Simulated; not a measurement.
Property card for CaCd2As2

All numbers below come from an electronic-structure code, DFT PBE, scalar-relativistic, plane waves, PAW.

Plane waves to 420 eV, a k mesh through Γ of 12×12×6 on the computed 5-atom cell and Gaussian smearing (0.01 eV); no spin polarisation.

The structure is relaxed at this level of theory with its symmetry kept. Whether it is the stable form of this composition wasn't checked.

Space group P-3m1 (No. 164). a = 4.446 Å, b = 4.446 Å, c = 7.228 Å, α = 90.00°, β = 90.00°, γ = 120.00°
```csv
atom,site,symmetry,x,y,z
Ca,1a,-3m.,0.0000,0.0000,0.0000
Cd,2d,3m.,0.3333,0.6667,0.6342
As,2d,3m.,0.3333,0.6667,0.2355
```

| Item | Value |
| --- | --- |
| Space group | P-3m1 (No. 164) |
| Volume per atom | 24.75 Å³ |
| Formation energy from the elements' standard states (uncorrected) | -0.601 eV/atom |
| Kohn–Sham band gap | 0.21 eV, direct at Γ |
| Löwdin character of the top 1 eV of the valence band | As 4p 87 %, unprojected 8 % |
| Löwdin character of the lowest 1 eV of the conduction band | Cd 5s 41 %, As 4p 20 %, As 4s 10 %, Ca 4s 9 %, unprojected 21 % |
| Electron masses at the edge by Cartesian direction of the standard setting (m_e; degenerate bands sorted by energy; no spin-orbit coupling) | x: 0.026; y: 0.026; z: 0.10 |
| Hole masses at the edge by Cartesian direction of the standard setting (m_e; degenerate bands sorted by energy; no spin-orbit coupling) | x: 0.48, 0.025; y: 0.48, 0.025; z: 0.68, 0.68 |
| Bulk modulus | 49 GPa |
| Its pressure derivative | 4.4 |
| Bader charges (e) | Ca (1 in the cell) 1.41, Cd (2 in the cell) 0.41, As (2 in the cell) -1.11 |

Cost: 11 of the runs behind this needed 4 s to 7.6 min of wall time each (median 4.5 min), on one thread of Intel Xeon at 2.5 GHz (Skylake/Cascade Lake), where recorded. For example: PBE fixed-volume relaxation (4 runs), 4.5 to 4.8 min each; PBE single point, 5.7 min; PBE cell relaxation, 7.6 min. Each time covers all that its run computed. Some hosts were shared with other jobs. The program was a development build.
